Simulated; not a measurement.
AgAu:

```xyz
2
Lattice="2.9352 0.0000 0.0000 -1.4676 2.5419 0.0000 0.0000 0.0000 4.6969" Properties=species:S:1:pos:R:3 pbc="T T T"
Au    1.4676    0.8473    0.0000
Ag    0.0000    0.0000    2.3485
```

The cell comes from a database or a generator and needn't be the stable form of this composition.

A run of the program on this cell left the log below. Logs are shortened: lines on timing, memory, paths and dates and some standing lists are left out, and cuts for length are marked.

```text
Warning: RAYON_NUM_THREADS=2 ignored (pool sized by the plan → 2); use --threads N
Engine: dft, aarch64-unknown-linux-gnu
Pseudopotentials: kind: paw
Pseudopotential: Au, paw, valence charge 19, recommended cutoff 500 eV (meta_gga), Au.paw
Pseudopotential: Ag, paw, valence charge 19, recommended cutoff 500 eV (meta_gga), Ag.paw
Functional definition: r2SCAN
  parameter k0 = 0.174
  parameter k1 = 0.065
  parameter a1 = 4.9479
  exchange = r2scan_x(k0 = k0, k1 = k1, a1 = a1)
  correlation = r2scan_c
Crystal: 2 atoms, lattice volume = 35.044 Å³
Basis set: ecut = 500 eV, 905 PW (Γ), exchange–correlation on 96×96×144 points (64 copies of the dense FFT grid, shifted against one another)
Bands: 23, of which v1, the nominal top of the filled ones, is band 19 counted from 1 (18 counted from 0)
Symmetry: 12 space group operations
Space group: P-6m2 (ITA 187), of the structure as read, at distance tolerance 3.3e-5 Å
k-points: 56 of 600 (time reversal used)
Non-local potential: Au, projectors of the file, l = 0: 3, l = 1: 2, l = 2: 2, l = 3: 1
Non-local potential: Ag, projectors of the file, l = 0: 3, l = 1: 2, l = 2: 2, l = 3: 1
PAW form: soft (Blöchl's): semilocal exchange-correlation on the pseudo side does not see the compensation charge
PAW frozen core: Au, regenerated for the run's functional (the file was generated under x = pbe(κ = 0.804, μ = 0.2195149727645171), c = pbe(β = 0.06672455060314922))
PAW frozen core: Ag, regenerated for the run's functional (the file was generated under x = pbe(κ = 0.804, μ = 0.2195149727645171), c = pbe(β = 0.06672455060314922))
PAW one-centre angular grid: Au, 590 points (default); XC on 160 Gauss nodes
PAW one-centre angular grid: Ag, 590 points (default); XC on 160 Gauss nodes
Initial density: superposition of atomic densities (neutral atoms: chi_scale 0, normalization atom), corrected by the library's trained network
Initial wavefunctions: pseudopotential atomic-orbital guess
Functional: x = r2scan, c = r2scan; τ floored in thin density (d = 2e-4 eV/Å³)
SCF iter   1: F=—  HF=-20767.546571 eV  |F-HF|=—  |Δ(HF+E_count)|=         —  Δρ=1.46e-2  dr2=8.12e-2  dr2_τ=5.33e-3  ethr=1.77e-3  ⟨swp⟩=5.0  Hψ=4954  notcnv=0
preconditioner: auto → Kerker (q_TF=auto, 2.765 Å⁻¹)  [metal: Δε(μ)=0.047 eV  Ē_g=11.600 eV  σ=0.050 eV  W_gap=0.23  n_scr=10 (ndim 8)  ℏωp=29.4 eV  f_vac=0.000  D(μ)=0.94/eV (n_scr^D=2)]
[... 98 lines left out ...]
Fermi energy:    21.296697 eV
--- Per-component energies (eV) ---
  E_band       = -402.184732
  E_kinetic    = 1137.972700
  E_local      = -3628.186741  (includes V_loc(G=0)·N_el)
  E_nonlocal   = 156.571030
  E_hartree    = 1633.409435
  E_xc         = -398.842577
  E_vxc        = -572.969664  (∫ρ·V_xc dr)
  E_paw        = -13653.515434  (= ΣΔE_a)
  E_vpaw       = -802.356278  (= ΣTr[D̂ρ^β])
  E_aug_tail   = 0.000830  (compensation charges beyond the density's cutoff)
  E_vtau       = 39.964690  (kinetic-family band-sum trace: ∫τ·v_τ [+ j·A + Jᵃ·Aᵃ] dr)
  E_ewald      = -6014.043409
  E_core_change = -0.685634  (= ΣΔE_core)
  E_smearing   = -0.005996  (= −TS)
  E_closure    = -0.000000  (closes the sum)
  Σ components = -20767.325797   (vs F -20767.325797, Δ=0.00e0)
--- Forces (eV/Å), atoms counted from 1 ---
  atom   1  Au    -0.00000000    -0.00000000     0.00000000
  atom   2  Ag    -0.00000000     0.00000000     0.00000000
  max |Σ_I F_I| component: 3.01e-17 eV/Å
--- Stress (GPa, compression-positive) ---
       19.999322      -0.000000       0.000000
        0.000000      19.999322       0.000000
        0.000000       0.000000      19.998981
  P = ⅓ Tr σ = 19.9992 GPa (199.992 kbar)
--- Band table (eV; the first three rows and the last of 56) ---
  k-point 0: bands = ["-86.6663", "-73.5738", "-37.5733", "-37.4159", "-37.4159", "-36.1826", "-36.1086", "-36.1086", "11.2057", "13.5732", "15.8125", "15.9101", "15.9101", "16.3142", "16.3142", "16.7342", "16.7342", "18.3964", "18.3964", "20.4311", "25.3960", "36.8432", "38.8941"]
  k-point 1: bands = ["-86.6663", "-73.5738", "-37.5699", "-37.4158", "-37.4158", "-36.1866", "-36.1087", "-36.1087", "11.4231", "13.6509", "15.7490", "15.8443", "15.8443", "16.2110", "16.2110", "16.9448", "16.9448", "18.3721", "18.3721", "19.1474", "27.0918", "36.5137", "38.5577"]
  k-point 2: bands = ["-86.6663", "-73.5738", "-37.5629", "-37.4156", "-37.4156", "-36.1947", "-36.1089", "-36.1089", "11.9524", "13.8558", "15.6525", "15.7842", "15.7842", "16.0208", "16.0208", "17.2158", "17.3291", "17.3291", "18.2717", "18.2717", "30.2715", "35.9119", "37.5104"]
  k-point 55: bands = ["-86.6508", "-73.5530", "-37.6197", "-37.5708", "-37.5292", "-36.2516", "-36.2180", "-36.1681", "14.4652", "14.5415", "15.2329", "15.2906", "15.9577", "15.9868", "16.8080", "16.8875", "18.1892", "18.6187", "24.7692", "24.8438", "26.8756", "28.6002", "29.0374"]
--- Relaxed structure (6 steps of the walk, 6 accepted, 2 SCFs on fresh bases) ---
  F+E_penalty+E_count = -20767.32579673 eV   max|allowed force component| = 1.850e-17 eV/Å   (the final SCF, on the basis selected at the relaxed cell)
  cell:  # Å, volume = 31.1153 Å³
    - [2.802213367250591, 2.755988426077008e-11, -3.799891888897531e-29]
    - [-1.401106683649163, 2.426787962849564, -3.3459884243842186e-18]
    - [0.0, -6.182623882289618e-18, 4.57553038535849]
  atoms:
    - { symbol: Au, position: [0.6666666666666666, 0.33333333333333337, -4.81482486096809e-35] }
    - { symbol: Ag, position: [-2.7755575615628914e-17, -7.703719777548943e-34, 0.5] }
```

Question: What input gives this log?

Answer: Relaxation of cell and atoms with r2SCAN, no spin polarisation. The files as run (others can give the same):

input.yaml
```yaml
crystal:
  lattice:
    - [2.9351665953, 0.0, 0.0]
    - [-1.4675832977, 2.5419288359, 0.0]
    - [0.0, 0.0, 4.69690505]
  atoms:
    - { symbol: Au, position: [0.6666666667, 0.3333333333, 0.0] }
    - { symbol: Ag, position: [0.0, 0.0, 0.5] }
hamiltonian:
  xc: r2scan
  pseudopotentials: { kind: paw }
kpoints:
  mp_grid: { grid: [10, 10, 6] }
scf:
  occupations: { method: fermi_dirac, width: 0.05 }
output:
  forces: true
  stress: true
  eigenvalues: true
relax:
  f_tol: 0.01
  max_steps: 40
  cell: { stress_tol: 0.05, p_target: 20.0 }
```

Potentials or basis: built-in PAW.
Launch:
```bash
$ dft run input.yaml --threads 2 --pin off --max-ram 5632MiB --backend cpu --events-out ev --progress --plain --runs-dir out
```

Caveat: the plane-wave basis is chosen anew once the cell has moved, so the energies of steps on either side of that aren't comparable; the PAW data sets come from PBE, with cores solved anew for the run's functional, which leaves a small shift of forces and pressure.

The r2SCAN cell relaxation behind this (2 atoms in its input) took 37 s of wall time on 2 threads of Arm Neoverse V1, with a peak memory of 0.46 GiB. The host was shared, and the program was a development build.
